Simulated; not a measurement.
**ScAg: a sweep of LAPW's basis error target**

An exercise on one series of results from a longer session: the logs are not shown, and one member is left open.

Computed with an electronic-structure code (DFT, PBEsol, all-electron LAPW, scalar-relativistic, unless a step's input says otherwise).

1 further run of the same task is left out (it didn't finish).

### The structure to begin with

It takes space group Pm-3m (No. 221, cubic). Conventional cell: a = 3.421 Å, b = 3.421 Å, c = 3.421 Å, α = 90.00°, β = 90.00°, γ = 90.00°. Sc (site symmetry m-3m) has 8 Ag at 2.96 Å as nearest neighbours. Ag (site symmetry m-3m) has 8 Sc at 2.96 Å as nearest neighbours.

Coordinates:

```
Sc Ag
1.0
     3.42110    0.00000    0.00000
     0.00000    3.42110    0.00000
     0.00000    0.00000    3.42110
Sc Ag
1 1
Cartesian
  1.7106 1.7106 1.7106
  0.0000 0.0000 0.0000
```

The cell is one relaxed in the Materials Project, used as it stands.

Atoms are numbered in the order of the input: Sc1, Ag2.

The first run:

Contents of input.yaml:

```yaml
crystal:
  lattice:
    - [3.42110253, 0.0, 0.0]
    - [0.0, 3.42110253, 0.0]
    - [0.0, 0.0, 3.42110253]
  atoms:
    - { symbol: Sc, position: [0.5, 0.5, 0.5] }
    - { symbol: Ag, position: [0.0, 0.0, 0.0] }
kpoints:
  mp_grid: { grid: [10, 10, 10] }
scf:
  occupations: { method: fermi_dirac, width: 0.05 }
hamiltonian:
  xc: pbesol
  pseudopotentials: { kind: all_electron, lapw: { basis_error: 0.03 } }
output:
  forces: true
  stress: true
  eigenvalues: true
```

The run is started by

```sh
$ dft run input.yaml --threads 1 --pin off --max-ram 2048MiB --backend cpu --events-out ev --progress --plain --runs-dir out
```

Steps of the session up to this table: With basis error target 0.03 eV/atom; With basis error target 0.01 eV/atom; With basis error target 0.003 eV/atom; With basis error target 0.0001 eV/atom.

One of the session's tables, all rows but one given; the rest of the session is left out.

```
basis error target (eV/atom)  pressure (GPa)
                        0.03           -2.77
                        0.01               ?
                       0.003           -2.81
                      0.0001           -2.81
```

Estimate the missing values for basis error target (eV/atom) = 0.01.

Worked estimate for «pressure (GPa)». A straight line through the neighbours (0.03, -2.77) and (0.003, -2.81) gives -2.77 + (-2.81 + 2.77) × (0.01 − 0.03) / (0.003 − 0.03) = -2.80; a parabola fitted to 3 rows on both sides gives -2.81.

The run gave: pressure (GPa): -2.80. In «pressure (GPa)» the line misses by 0.00 and the parabola by -0.01.

Energies are those extrapolated to zero smearing.

Time and hardware: 4 timed runs behind this (inputs of 2 atoms) needed 7.6 to 23 s of wall time each, on one thread (processor not recorded). The program was a development build.
